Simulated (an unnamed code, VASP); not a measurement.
## Two plane-wave programs on SiRu

File INCAR:

```
SYSTEM = SiRu
PREC = Accurate ; ENCUT = 520
EDIFF = 1E-7 ; ISMEAR = 0
SIGMA = 0.1 ; LREAL = .FALSE.
LASPH = .TRUE. ; NELM = 100
ALGO = Fast ; ISIF = 2
LWAVE = .FALSE. ; LCHARG = .TRUE.
GGA = CA ; LELF = .TRUE.
LVHAR = .TRUE. ; NBANDS = 16
```

KPOINTS

```
regular mesh
0
G
  6 6 6
  0 0 0
```

File POSCAR:

```
SiRu
1.0
    2.9161240700      0.0000000000      0.0000000000
    0.0000000000      2.9161240700      0.0000000000
    0.0000000000      0.0000000000      2.9161240700
Si Ru
1 1
Direct
    0.5000000000      0.5000000000      0.5000000000
    0.0000000000      0.0000000000      0.0000000000
```

Input for the unnamed code:

```yaml
crystal:
  lattice:
    - [2.91612407, 0.0, 0.0]
    - [0.0, 2.91612407, 0.0]
    - [0.0, 0.0, 2.91612407]
  atoms:
    - { symbol: Si, position: [0.5, 0.5, 0.5] }
    - { symbol: Ru, position: [0.0, 0.0, 0.0] }
basis:
  ecutwfc: 420
kpoints:
  mp_grid: { grid: [6, 6, 6] }
hamiltonian:
  xc: lda
scf:
  occupations: { method: gaussian, width: 0.1 }
output:
  forces: true
  stress: true
  eigenvalues: true
```

The cell comes from a database or a generator and needn't be the stable form of this composition.

Alike in both runs: task single point; functional LDA; k mesh 6 × 6 × 6; occupations gaussian, width 0.1 eV; no spin polarisation.

```csv
,VASP,unnamed code
version,VASP 6.6.1,unnamed code
potentials or method,"VASP PAW LDA potentials, release 64 (Si, Ru_pv)","scalar-relativistic, plane waves, PAW"
plane-wave cutoff (eV),520,420
valence electrons in the cell,18,20
```

```tsv
	VASP	unnamed code	unnamed code less VASP
gap on the k mesh at the Fermi level (eV)	none	none	-
pressure (GPa)	-5.2	-6.0	-0.72
```

A gap of «none» marks a metal or a gap that the smearing closes. The two sets of potentials don't hold the same shells in valence.

Run times:

- unnamed code: 0.69 s of wall time on 1 thread (processor not recorded), started by `dft run input.yaml --threads 1 --pin off --max-ram 2560MiB --backend cpu --events-out ev --progress --plain --runs-dir out`.

Each run was timed once on a shared host, so it is rough. A time includes anything else that the run computed. The unnamed code was a development build.
